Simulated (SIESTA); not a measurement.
# KMnF3 under changes of volume

One of the cells (14.705 Å³/atom); the others are scaled copies at fixed shape and fractional positions:

```xyz
5
Lattice="4.1893 0.0000 0.0000 0.0000 4.1893 0.0000 0.0000 0.0000 4.1893" Properties=species:S:1:pos:R:3 pbc="T T T"
Mn    0.0000    0.0000    0.0000
K     2.0947    2.0947    2.0947
F     0.0000    0.0000    2.0947
F     0.0000    2.0947    0.0000
F     2.0947    0.0000    0.0000
```

| Item | Value |
| --- | --- |
| Program | SIESTA 5.4.2 |
| Functional | PBEsol |
| Potentials or basis | PseudoDojo 0.4 standard (PBEsol files) |
| Basis | DZP (energy shift 0.003 Ry; two zetas on semicore shells; d shell added on K) |
| Grid cutoff | 800 Ry |
| Energy shift | 0.003 Ry |
| k mesh | 4 × 4 × 4 |
| Occupations | fermi-dirac, width 0.05 eV |
| Spin | collinear spin, ferromagnetic start |
| Starting moments | [4.0, 0.0, 0.0, 0.0, 0.0] μB |

```csv
volume (Å³/atom),energy over the lowest point (meV/atom),pressure (GPa),gap on the mesh (eV)
13.822,9.12,4.3,1.19
14.116,?,?,?
14.411,0.20,0.8,1.29
14.705,0.00,-0.6,1.34
14.999,2.45,-2.1,1.39
15.293,7.41,-3.3,1.44
15.587,14.38,-4.3,1.48
```

Q: What does the run at 14.116 Å³/atom give?

A: Energy over the lowest point 3.04 meV/atom; pressure 2.4 GPa; gap on the mesh 1.24 eV.

Worked out: A Birch-Murnaghan fit of order 3 (a polynomial in V^(-2/3)) to the other rows has its minimum at 14.57 Å³/atom with B0 = V·E''(V) = 73 GPa and B' = 3.0. It gives 3.12 meV/atom at 14.116 Å³/atom, against the run's 3.04, and -dE/dV = 2.4 GPa, against 2.4. A straight line through the other rows of the gap, of slope 2.44 eV per unit of ln V, gives 1.24 eV, against the run's 1.24.

Energies are extrapolated to zero smearing.

Caveats: short orbitals over semicore shells can move pressures by several GPa; the basis of atomic orbitals isn't converged, which shifts pressures, moduli and gaps; a cell with one magnetic atom can't hold antiferromagnetic order, which such compounds often take.

A mesh can miss the band edges.

Run times: 7 timed runs behind this (PBEsol single point; inputs of 5 atoms) took 1.9 to 2.3 min of wall time each (median 2.1 min), on one thread of Arm Neoverse V1. Launch command of the longest: `siesta KMnF3.fdf > KMnF3.out 2>&1`. The hosts were shared with other jobs.
